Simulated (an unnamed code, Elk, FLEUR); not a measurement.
**In: 3 runs at one level of theory**

```
In
1.0
    -1.62547    1.62547    2.47370
     1.62547   -1.62547    2.47370
     1.62547    1.62547   -2.47370
In
1
Direct
  0.00000 0.00000 0.00000
```

Alike in all runs: task band structure; functional PBE; k mesh 11 × 11 × 11; occupations fermi-dirac, width 0.05 eV; no spin polarisation; no spin-orbit coupling.

```
                        program and potentials  plane-wave cutoff (eV)  notes  band gap (eV)
unnamed code, all-electron LAPW, scalar-relativistic                       -      -         no gap
                      Elk, all-electron APW+lo                       -      -         no gap
                    FLEUR, all-electron, FLAPW                       -      -         no gap
```

None finds a gap.

Differences between rows come from potentials, basis sets and numerical settings, since the functional is the same but for its coding. Runs on potential files found faulty are left out.

Run times: 3 timed runs behind this took 7.2 to 37 s of wall time each, on 1 to 2 threads of various Arm Neoverse and Intel Xeon processors. The hosts were shared, so the times are rough. The unnamed code was a development build.
